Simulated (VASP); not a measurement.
Wanted: the native input for a VASP 6.6.1 run.

```yaml
Task: single point
Functional: PBEsol
Potentials_or_basis: VASP PAW PBE potentials, release 64 (Mg, Se)
Cutoff: 520 eV
k_mesh: 8 × 8 × 8
Occupations: gaussian, width 0.05 eV
Spin: no spin polarisation
Dipole_correction: no
Further_INCAR_settings: ALGO = Normal; EDIFF = 1e-06; NBANDS = 11
```

The structure of MgSe lies in POSCAR:

```
MgSe
1.0
    0.0000000000      2.7255000000      2.7255000000
    2.7255000000      0.0000000000      2.7255000000
    2.7255000000      2.7255000000      0.0000000000
Mg Se
1 1
Direct
    0.0000000000      0.0000000000      0.0000000000
    0.4518436984      0.4518436984      0.5481563016
```

The cell isn't the ideal one: all Se atoms moved +0.263 Å, as atom 2 towards its neighbour atom 1 (Mg) at 2.725 Å.

The input as run:

INCAR

```
SYSTEM = MgSe
ALGO = Normal
EDIFF = 1E-6
ENCUT = 520
GGA = PS
ISIF = 2
ISMEAR = 0
LASPH = .True.
LCHARG = .True.
LELF = .True.
LREAL = .False.
LVHAR = .True.
LWAVE = .False.
NBANDS = 11
NELM = 80
PREC = Accurate
SIGMA = 0.05
```

KPOINTS

```
k-points
0
Gamma
  8 8 8
  0 0 0
```

Potentials or basis: VASP PAW PBE potentials, release 64 (Mg, Se).

The run is started by

```console
$ cat potpaw_PBE.64/Mg/POTCAR potpaw_PBE.64/Se/POTCAR > POTCAR
$ mpirun -np 1 vasp_std > vasp.out
```

Results of the run:

| Item | Value |
| --- | --- |
| Pressure | 1.8 GPa |
| Largest force | 0.906 eV/Å |
| Band gap on the k mesh | 1.79 eV, indirect (least direct gap 2.50 eV) |

Caveat: the PAW data sets were made with another functional, which shifts forces and pressure a little.

Wall time 21 s on 1 thread of Intel(R) Xeon(R) 6975P-C (Granite Rapids), with other jobs on the host, peak memory 0.17 GiB.
